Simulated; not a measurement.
## Two runs on CuI

The cell is COD entry 9004456, as deposited and not checked against the literature; nothing was relaxed. It differs from other determinations. The listed cell was then made from it by scaling, straining or moving an atom.

First run: DFT, PBE, PAW with the program's default frozen-core files, scalar-relativistic.

Command: `dft run input.yaml --threads 1 --pin off --max-ram 2048MiB --backend cpu --events-out ev --progress --plain --runs-dir out` The run took 11 s on 1 thread of Arm Neoverse V1 (shared host), peak memory 0.45 GiB.

```yaml
crystal:
  lattice:
    - [0.0, 3.0315, 3.0315]
    - [3.0315, 0.0, 3.0315]
    - [3.0315, 3.0315, 0.0]
  atoms:
    - { symbol: Cu, position: [0.7614270163, 0.7614270163, 0.7614270163] }
    - { symbol: I, position: [0.0, 0.0, 0.0] }
kpoints:
  mp_grid: { grid: [9, 9, 9] }
scf:
  occupations: { method: fermi_dirac, width: 0.03 }
hamiltonian:
  xc: pbe
  pseudopotentials: { kind: paw }
output:
  forces: true
  stress: true
  eigenvalues: true
  efg: { contact_densities: true }
```

Result: converged; pressure 0.63 GPa; largest force 0.415 eV/Å; gap on the k mesh 1.14 eV (the mesh can miss the band edges); 6 SCF iterations.

Spin–orbit coupling is left out, though it moves levels of the heavy atoms by tenths of an eV or more.

The input is then changed:

```diff
@@ -19,3 +19,9 @@
   eigenvalues: true
   efg: { contact_densities: true }
+  write_density: true
+  write_potential: true
+  elf: true
+  volumetric_format: npy
+basis:
+  ecutwfc: "14.7 Ry"
```

Task: Predict the outcome of the changed run.

Result: It converged; energy at zero smearing +11900.4 meV/atom from the first run; pressure 3.80 GPa; largest force 0.441 eV/Å; gap on the k mesh 2.02 eV (the mesh can miss the band edges); 10 SCF iterations.

The results part of its log:

```
SCF 1 converged in 10 iterations: F = -14114.543013 eV  dr2 = 6.15e-8
  greatest PAW one-centre occupation: 1.026 electrons in one spin orbital (limit 2), on the I atom at site 1 (counted from 0), in its partial waves of l = 2
SCF converged after 10 iterations
Free energy (F): -14114.543013 eV
Harris-Foulkes:  -14114.543013 eV  (|F-HF|=2.81e-9)
Internal energy: -14114.543013 eV  (E = F + TS)
E sigma→0 (E₀):  -14114.543013 eV
Fermi energy:    8.321450 eV
--- Per-component energies (eV) ---
  E_band       = -918.093421
  E_kinetic    = 537.607077
  E_local      = -7673.546490  (includes V_loc(G=0)·N_el)
  E_nonlocal   = 390.866681
  E_hartree    = 3577.779362
  E_xc         = -219.811608
  E_vxc        = -246.555786  (∫ρ·V_xc dr)
  E_paw        = -6576.166029  (= ΣΔE_a)
  E_vpaw       = -1082.017534  (= ΣTr[D̂ρ^β])
  E_aug_tail   = -0.017582  (compensation charges beyond the density's cutoff)
  E_ewald      = -4151.254422
  E_smearing   = -0.000000  (= −TS)
  E_closure    = -0.000000  (closes the sum)
  Σ components = -14114.543013   (vs F -14114.543013, Δ=0.00e0)
--- Forces (eV/Å), atoms counted from 1 ---
  atom   1  Cu    -0.25428837    -0.25428837    -0.25428837
  atom   2  I      0.25434861     0.25434861     0.25434861
  max |Σ_I F_I| component: 6.02e-5 eV/Å
--- Stress (GPa, compression-positive) ---
        3.795122       0.972885       0.972885
        0.972885       3.795122       0.972885
        0.972885       0.972885       3.795122
  P = ⅓ Tr σ = 3.7951 GPa (37.951 kbar)
--- PAW observables at the nuclei: V_zz in 10²¹ V/m², potentials from the cell's mean, atoms counted from 1 ---
  atom   1  Cu V_zz =    -1.177772   η = 0.0000   by run symmetry: allowed
            electrostatic potential = -3739.515774 V   contact ρ = 147552.372456 e/Å³
  atom   2  I  V_zz =    +4.273884   η = 0.0000   by run symmetry: allowed
            electrostatic potential = -8881.312964 V   contact ρ = 1603972.082107 e/Å³
--- Band table (eV; the first three rows and the last of 85) ---
  k-point 0: bands = ["-106.0592", "-63.4719", "-63.4355", "-63.4355", "-38.4998", "-38.4794", "-38.4794", "-38.2855", "-38.2855", "-6.0983", "3.6000", "3.8419", "3.8419", "4.9460", "4.9460", "7.2455", "7.2455", "7.2975", "9.3155", "13.3088", "13.3088", "13.3954"]
  k-point 1: bands = ["-106.0131", "-63.4536", "-63.4117", "-63.3840", "-38.4664", "-38.4121", "-38.3895", "-38.2958", "-38.2922", "-6.0428", "3.6109", "3.7915", "3.8863", "4.9351", "4.9362", "6.6390", "7.2058", "7.2432", "9.8784", "13.1138", "13.4542", "13.5994"]
  k-point 2: bands = ["-106.2396", "-63.7167", "-63.5851", "-63.5516", "-38.8026", "-38.7931", "-38.5686", "-38.5056", "-38.5000", "-5.9156", "3.3492", "3.6569", "3.8349", "4.6276", "4.6480", "5.7426", "6.9256", "6.9492", "10.4507", "13.3567", "13.6218", "13.9027"]
  k-point 84: bands = ["-106.2860", "-63.8260", "-63.6101", "-63.5915", "-38.8383", "-38.8377", "-38.7841", "-38.6456", "-38.4852", "-5.5730", "2.5097", "3.9462", "3.9647", "4.5304", "4.5516", "4.6458", "6.0526", "6.2640", "10.9801", "13.3048", "14.0027", "15.6576"]
```
